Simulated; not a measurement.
# O-17 fingerprints of the forms of H7ClO3

Level of theory: DFT, PBE, plane waves and PAW, scalar-relativistic, 420 eV cutoff. Q(O-17) = -25.58 mb, I = 5/2. The cells come from the Materials Project (computed, not necessarily observed phases), with the atoms as given. Calculated pressures reach 3 GPa in size and forces 0.4 eV/Å in them. Spin–orbit coupling is left out.

(1) Rank the structures by their largest O-17 |C_Q|, smallest first.
A.
H7ClO3
```
H Cl O
1.0
     6.13661    0.00000    0.00000
    -2.26084    6.24648    0.00000
    -2.39552   -2.73316    5.65464
H Cl O
14 2 6
Cartesian
  1.7990 -0.4155 1.3015
  1.7982 0.4286 2.6312
  4.9548 1.0540 0.4645
  -0.1475 2.5859 0.5007
  -1.4010 2.0059 1.7751
  1.1793 2.0284 4.4573
  0.2018 1.7888 3.2077
  -1.9452 3.0894 3.7107
  3.1790 2.0516 3.0805
  1.2544 3.6709 3.2402
  -1.4247 -1.4440 3.2615
  3.1082 -0.8916 2.6106
  -0.8700 0.1190 5.5399
  -1.9361 1.1364 4.9190
  0.3959 -1.3268 4.4935
  3.8446 4.8775 0.6611
  2.4086 -0.0061 1.9833
  -0.7718 1.7324 1.0432
  1.1104 2.0765 3.4288
  -2.0201 2.1453 3.3400
  3.7240 -1.5800 3.2739
  0.6994 3.3773 0.0925
```
B.
H7ClO3
```cif
data_H7ClO3
_symmetry_space_group_name_H-M 'Cc'
_symmetry_Int_Tables_number 9
_cell_length_a 7.4722
_cell_length_b 10.0357
_cell_length_c 6.6749
_cell_angle_alpha 90.000
_cell_angle_beta 123.238
_cell_angle_gamma 90.000
loop_
_atom_site_label
_atom_site_type_symbol
_atom_site_symmetry_multiplicity
_atom_site_Wyckoff_symbol
_atom_site_fract_x
_atom_site_fract_y
_atom_site_fract_z
H1 H 4 a 0.8125 0.9921 0.4459
H2 H 4 a 0.8028 0.8797 0.6022
H5 H 4 a 0.2444 0.9340 0.2392
H6 H 4 a 0.4997 0.9653 0.3798
H9 H 4 a 0.7326 0.7835 0.2761
H10 H 4 a 0.3100 0.0992 0.2757
H11 H 4 a 0.3171 0.2505 0.1090
Cl Cl 4 a 0.4819 0.6608 0.4748
O17 O 4 a 0.7253 0.9156 0.4380
O19 O 4 a 0.3594 0.9961 0.3541
O21 O 4 a 0.2358 0.2138 0.1731
```

Results:

(1) B (7.83 MHz), A (9.27 MHz).

Of two timed runs behind this (inputs of 22 atoms), the shorter took 36 s of wall time and the longer 56 s, on one thread of Arm Neoverse V1 or Arm Neoverse V2. Launch command: `dft run input.yaml --threads 1 --pin off --max-ram 2560MiB --backend cpu --events-out ev --progress --plain --runs-dir out`. The hosts were shared with other jobs. The program was a development build.
